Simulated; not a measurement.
Debugging a scan of the Hubbard U of CaOsO3, space group Pm-3m (Python API).

The cells in order, each with its output:

**Cell 1**
```python
from dataclasses import dataclass

import dft as az
import numpy as np
```

**Cell 2**
```python
@dataclass(frozen=True)
class Options:
    ecut: int = 450
    mesh: tuple[int, ...] = (7, 7, 7)
    occupations: str = 'cold'
    sigma: float = 0.05
```

**Cell 3**
```python
cfg = Options()
```

**Cell 4**
```python
def count_gap(report):
    # lowest empty less highest filled band, counting bands; zero where they overlap
    return max(report.get('gap_by_band_count_ev') or 0.0, 0.0)
```

**Cell 5**
```python
crystal = (
    az.Lattice.of((3.952163, 0.0, 0.0), (0.0, 3.952163, 0.0), (0.0, 0.0, 3.952163))
    .atom('Ca', (0.0, 0.0, 0.0))
    .atom('Os', (0.5, 0.5, 0.5))
    .atom('O', (0.5, 0.5, 0.0))
    .atom('O', (0.5, 0.0, 0.5))
    .atom('O', (0.0, 0.5, 0.5))
)
```

**Cell 6**
```python
len(crystal.resolved().sites)
```
Output:
```text
5
```

**Cell 7**
```python
model = (
    crystal.calculation()
    .functional(az.Functional.LDA)
    .basis(cfg.ecut)
    .kpoints(mesh=cfg.mesh)
    .occupations(cfg.occupations, width=cfg.sigma)
    .band_table()
)
row = []
for u in [2.0, 4.0, 6.0, 8.0]:
    report = model.hubbard('Os', 'd', u_eff=u).run(threads=1).report
    shell = report['hubbard']['n_scf']
    rows.append((u, count_gap(report), sum(shell) / len(shell), report['n_iterations']))
print('      U_eff eV  gap by band count eV  Os d occupation (projector)      iterations')
for row in rows:
    print(f'{str(row[0]):>14s}  {row[1]:20.3f}  {row[2]:27.4f}  {row[3]:14d}')
print('eigenvalues of the first occupation matrix at the last U, by spin:')
for channel in report['hubbard']['n_eig'][0]:
    print('  ', ' '.join(f'{n:.3f}' for n in channel))
```
Output:
```text
Traceback (most recent call last):
  File "<cell 7>", line 13, in <module>
    rows.append((u, count_gap(report), sum(shell) / len(shell), report['n_iterations']))
    ^^^^
NameError: name 'rows' is not defined. Did you mean: 'row'?
```

Why does it end like this?

The fault: a variable's name is misspelt. The change:

```diff
--- before
+++ after
@@
 )
-row = []
+rows = []
 for u in [2.0, 4.0, 6.0, 8.0]:
```

Notebook, run cell by cell (the value of a cell's last expression is shown):

(earlier cells as before)

In [7]:
```python
model = (
    crystal.calculation()
    .functional(az.Functional.LDA)
    .basis(cfg.ecut)
    .kpoints(mesh=cfg.mesh)
    .occupations(cfg.occupations, width=cfg.sigma)
    .band_table()
)
rows = []
for u in [2.0, 4.0, 6.0, 8.0]:
    report = model.hubbard('Os', 'd', u_eff=u).run(threads=1).report
    shell = report['hubbard']['n_scf']
    rows.append((u, count_gap(report), sum(shell) / len(shell), report['n_iterations']))
print('      U_eff eV  gap by band count eV  Os d occupation (projector)      iterations')
for row in rows:
    print(f'{str(row[0]):>14s}  {row[1]:20.3f}  {row[2]:27.4f}  {row[3]:14d}')
print('eigenvalues of the first occupation matrix at the last U, by spin:')
for channel in report['hubbard']['n_eig'][0]:
    print('  ', ' '.join(f'{n:.3f}' for n in channel))
```
```text
      U_eff eV  gap by band count eV  Os d occupation (projector)      iterations
           2.0                 0.000                       6.2316               9
           4.0                 0.000                       6.2568               9
           6.0                 0.000                       6.2828               9
           8.0                 0.000                       6.3093               9
eigenvalues of the first occupation matrix at the last U, by spin:
   0.327 0.327 0.834 0.834 0.834
```

Caveats:
- The run is spin-unpolarised.
- For a metal this k-point mesh is coarse: on a finer one energies can move by several to tens of meV an atom and pressures by half a GPa or more, differences at one mesh by less.
- A gap by band count of zero or less means overlapping bands, a metal.
- A Hubbard U without spin forces both spins into the same orbitals, which can open a gap or pick a state that a spin-polarised run wouldn't.
- This cell is a computed structure, which may not be the phase found in nature.
- Levels are Kohn-Sham eigenvalues on this mesh, without spin-orbit coupling.
- Shell occupations and the effect of U depend on the projectors; a run with no .spin step is spin-unpolarised, and each U may end in a state that isn't the lowest.
- Run time: 10 s on 1 thread of Arm Neoverse V2, on a shared host, peak memory 0.42 GiB.
